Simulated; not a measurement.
**Energy ranking of K structures**

Method: DFT r2SCAN, scalar-relativistic, plane waves, PAW. All cells share a 500 eV cutoff and Γ-centred k meshes spaced at most 0.3 Å⁻¹ (0.19 for metals, 2π included).

All energies are static (0 K, no zero-point motion). Larger cells and other orderings weren't all tried, so the list isn't exhaustive. The k mesh leaves about 4 meV/atom of noise in metals. No run is spin-polarised.

| # | started from | space group | atoms | V (Å³/atom) | ΔE (meV/atom) | gap on mesh (eV) |
| --- | --- | --- | --- | --- | --- | --- |
| 1 | database cell | P6_3/mmc (No. 194) | 4 | 76.7 | 0 | 0.00 |
| 2 | database cell | Fm-3m (No. 225) | 1 | 76.8 | 0 | 0.00 |
| 3 | database cell | R-3m (No. 166) | 3 | 77.0 | 0 | 0.00 |
| 4 | database cell | Im-3m (No. 229) | 1 | 76.1 | 1 | 0.00 |
| 5 | database cell | Immm (No. 71) | 1 | 76.7 | 1 | 0.00 |
| 6 | database cell | P6_3/mmc (No. 194) | 2 | 76.9 | 2 | 0.00 |
| 7 | iodine type, changed | I4/mmm (No. 139) | 1 | 76.7 | 2 | 0.00 |
| 8 | database cell | Pm-3n (No. 223) | 8 | 76.5 | 8 | 0.00 |
| 9 | omega type | P6/mmm (No. 191) | 3 | 76.6 | 10 | 0.00 |
| 10 | black phosphorus type, changed | Fmmm (No. 69) | 2 | 78.0 | 34 | 0.00 |
| 11 | simple hexagonal type | P6/mmm (No. 191) | 1 | 77.8 | 60 | 0.00 |
| 12 | beta-tin type | I4_1/amd (No. 141) | 2 | 78.6 | 66 | 0.00 |
| 13 | simple cubic type | Pm-3m (No. 221) | 1 | 80.1 | 109 | 0.00 |
| 14 | database cell | P4/mmm (No. 123) | 5 | 86.6 | 126 | 0.00 |
| 15 | diamond type | Fd-3m (No. 227) | 2 | 112.8 | 343 | 0.00 |

The first two are tied within the noise. The first: Space group P6_3/mmc (No. 194), hexagonal, a = 4.779 Å, c = 15.512 Å. K on Wyckoff site a (2 atoms of the primitive cell) has 12 K at 4.76–4.78 Å; around K on Wyckoff site d (2 atoms of the primitive cell) lie 12 K at 4.76–4.78 Å.

Space group P6_3/mmc (No. 194). a = 4.779 Å, b = 4.779 Å, c = 15.512 Å, α = 90.00°, β = 90.00°, γ = 120.00°
```tsv
atom	site	symmetry	x	y	z
K	2a	-3m.	0.0000	0.0000	0.0000
K	2d	-6m2	0.3333	0.6667	0.7500
```

The second: Space group Fm-3m (No. 225), cubic, a = 6.746 Å. K is coordinated by 12 K at 4.77 Å.

Run times: 25 of the runs behind this (r2SCAN cell relaxation) took 3.4 s to 9.4 min of wall time each (median 67 s), on 1 to 8 threads of Intel Xeon Platinum 8488C (Sapphire Rapids), where recorded. Some hosts were shared, and the program was a development build.
